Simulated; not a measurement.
The system is ZrTiN2.

```xyz
4
Lattice="1.5739 0.9087 5.1182 -1.5739 0.9087 5.1182 0.0000 -1.8174 5.1182" Properties=species:S:1:pos:R:3 pbc="T T T"
Zr    0.0000    0.0000    7.6772
Ti    0.0000    0.0000    0.0000
N     0.0000    0.0000    3.9357
N     0.0000    0.0000   11.4187
```

The cell comes from a database or a generator and needn't be the stable form of this composition.

- Program: an electronic-structure code
- Task: relaxation of cell and atoms
- Functional: PBEsol
- Potentials or basis: built-in PAW
- Cutoff: 420 eV (not typed: the program's choice for these potentials)
- k mesh: 10 × 10 × 10
- Occupations: fermi-dirac, width 0.05 eV
- Spin: no spin polarisation
- Hubbard terms: Ti d U = 3 eV, Zr d U = 3 eV

At the start: volume 10.98 Å³/atom.

**Question.** How do energy, volume and symmetry change on relaxing?

**Answer.** It ends after 7 steps and the volume is 10.71 Å³/atom (-2.5 %); space group R-3m (No. 166, to 0.05 Å).

Step by step:
```
step  energy change (eV)  largest force (eV/Å)  volume (Å³)
   1              0.0000                0.2068        43.92
   2             -0.0250                0.1123        42.53
   3             -0.0271                0.0023        42.87
   4             -0.0272                0.0042        42.86
   5             -0.0246                0.0038        42.86
   6             -0.0247                0.0001        42.84
   7             -0.0246                0.0001        42.84
```

Final structure:
```
Zr Ti N
1.0
     1.56077    0.90111    5.07708
    -1.56077    0.90111    5.07708
     0.00000   -1.80222    5.07708
Zr Ti N
1 1 2
Direct
  0.50000 0.50000 0.50000
  0.00000 0.00000 0.00000
  0.25563 0.25563 0.25563
  0.74437 0.74437 0.74437
```

Caveat: the plane-wave basis is chosen anew once the cell has moved, so the energies of steps on either side of that aren't comparable; the pressure holds a Pulay correction of +0.4 GPa for the finite cutoff; U without spin polarisation on a metal has little footing; the PAW data sets come from PBE, with cores solved anew for the run's functional, which leaves a small shift of forces and pressure.

Run time: the PBEsol+U cell relaxation behind this (4 atoms in its input) needed 42 s (wall time) on 2 threads of Arm Neoverse V1, with a peak memory of 0.52 GiB. Launch command: `dft run input.yaml --threads 2 --pin off --max-ram 5632MiB --backend cpu --events-out ev --progress --plain --runs-dir out`. The host was shared with other jobs. The program was a development build.
